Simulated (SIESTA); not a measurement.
CuCl2:

```xyz
3
Lattice="-2.2549 2.2549 6.8599 2.2549 -2.2549 6.8599 2.2549 2.2549 -6.8599" Properties=species:S:1:pos:R:3 pbc="T T T"
Cu    0.0000    0.0000    0.0000
Cl    2.2549    0.0000    0.0000
Cl    0.0000    2.2549    0.0000
```

Measurements of this composition are mostly on another form, of space group No. 12.

| Item | Value |
| --- | --- |
| Program | SIESTA 5.4.2 |
| Task | single point |
| Functional | PBEsol |
| Potentials or basis | PseudoDojo 0.4 standard (PBEsol files) |
| Basis | DZP (energy shift 0.003 Ry; two zetas on semicore shells) |
| Grid cutoff | 800 Ry |
| Energy shift | 0.003 Ry |
| k mesh | 8 × 8 × 8 |
| Occupations | fermi-dirac, width 0.05 eV |
| Spin | no spin polarisation |

On this cell: pressure -0.3 GPa; largest force under 0.003 eV/Å; band gap on the k mesh none (metal or under the smearing width).

The same run follows on a disturbed copy (atoms moved at random, drawn with an rms of 0.05 Å):

```
Cu Cl
1.0
    -2.25486    2.25486    6.85990
     2.25486   -2.25486    6.85990
     2.25486    2.25486   -6.85990
Cu Cl
1 2
Cartesian
  -0.0136 -0.0236 0.0542
  2.3020 -0.0012 -0.0169
  0.0237 2.2391 -0.0210
```

Question: What does the disturbed cell give?

Answer: The energy (extrapolated to zero smearing) moves by +5.3 meV/atom; pressure -0.2 GPa; largest force 0.616 eV/Å; band gap on the k mesh none (metal or under the smearing width).

Forces on the atoms (eV/Å):
```
Cu   0.540  0.049  0.050
Cl  -0.616 -0.001 -0.026
Cl   0.076 -0.048 -0.024
```

Stress tensor (GPa, compression positive):
```
-0.23 -0.01  0.04
-0.01 -0.47  0.00
 0.04  0.00  0.01
```

Caveats: short orbitals over semicore shells can move pressures by several GPa; the basis of atomic orbitals isn't converged, which shifts pressures, moduli and gaps; an odd number of electrons without spin polarisation forces a metal; a magnetic or distorted state may lie lower; the run has no spin polarisation; semilocal functionals often make such compounds metallic where correlation or magnetic order opens a gap, which also shifts bond lengths.

Time and hardware: two timed runs behind this (PBEsol single point; inputs of 3 atoms) needed 41 s of wall time each, on one thread of Intel Xeon 6975P-C (Granite Rapids). Launch command of the longer: `siesta < CuCl2.fdf > CuCl2.out 2>&1`. The hosts were shared, so the times are rough.
